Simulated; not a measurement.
# A series in amplitude on ScF3

A normal mode of the cell frozen into a crystal at growing amplitude, by plane-wave density functional theory with PAW datasets, the gap read on the k mesh, zero where bands cross the Fermi level. The results are calculated, by an electronic-structure code.

The cell before atoms are moved:
```
CELL_PARAMETERS angstrom
2.84210 1.64090 2.32210
-2.84210 1.64090 2.32210
0.00000 -6.56350 4.64430
ATOMIC_POSITIONS crystal
Sc 0.00000 0.00000 0.00000
Sc 0.00000 0.00000 0.50000
F 0.50000 0.00020 0.49990
F 0.50000 0.00020 0.99990
F 0.99980 0.50000 0.00010
F 0.99980 0.50000 0.50010
F 0.00020 0.99980 0.25000
F 0.00020 0.99980 0.75000
```

Settings of every row: functional PBEsol; dispersion none; spin none; wave cutoff 420 eV; k mesh 6x6x4; occupations gaussian; smearing width 0.05 eV; k shift 0x0x0; start relaxed.

Atom:
```
element  mode x (displacement for amplitude 1)  mode y (displacement for amplitude 1)  mode z (displacement for amplitude 1)
     Sc                                 0.0001                                -0.0005                                -0.0004
     Sc                                 0.0001                                -0.0005                                -0.0004
      F                                 0.1134                                 -0.065                                -0.0933
      F                                 0.1134                                 -0.065                                -0.0933
      F                                -0.6967                                -0.4024                                -0.5695
      F                                -0.6967                                -0.4024                                -0.5695
      F                                  0.583                                 0.4687                                 0.6637
      F                                  0.583                                 0.4687                                 0.6637
```

Limits: semilocal functionals tend to give too small a gap.

```
row  amplitude (Å of the largest displacement)  gap on mesh (eV)
  1                                       -0.3             6.095
  2                                     -0.225             6.167
  3                                      -0.15             6.221
  4                                     -0.075                 ?
  5                                          0             6.265
  6                                      0.075             6.254
  7                                       0.15              6.22
  8                                      0.225             6.167
  9                                     0.2625             6.133
 10                                        0.3             6.094
```

Question: what gap on mesh should row 4 give?

Worked fit of gap on mesh. Rows of opposite sign agree, so only even powers enter: take s = (amplitude)². The shown rows have s = 0.09, 0.050625, 0.0225, 0, 0.005625, 0.0225, 0.050625, 0.068906, 0.09. Least squares give gap on mesh = 6.265 − 1.993 × s + 1.1 × s² eV; a straight line predicts inner rows, each left out in turn, worse (root mean square 0.0012 against 0.00039 eV). The rows lie off it by 0.000, 0.000, 0.000, 0.000, 0.000, -0.001, 0.000, 0.000, -0.001. The withheld row has s = 0.005625, so the fit gives 6.265 − 1.993 × (0.005625) + 1.1 × (0.005625)² = 6.254 eV.

The calculation gave 6.254 eV. The fit meets it to the printed digit.
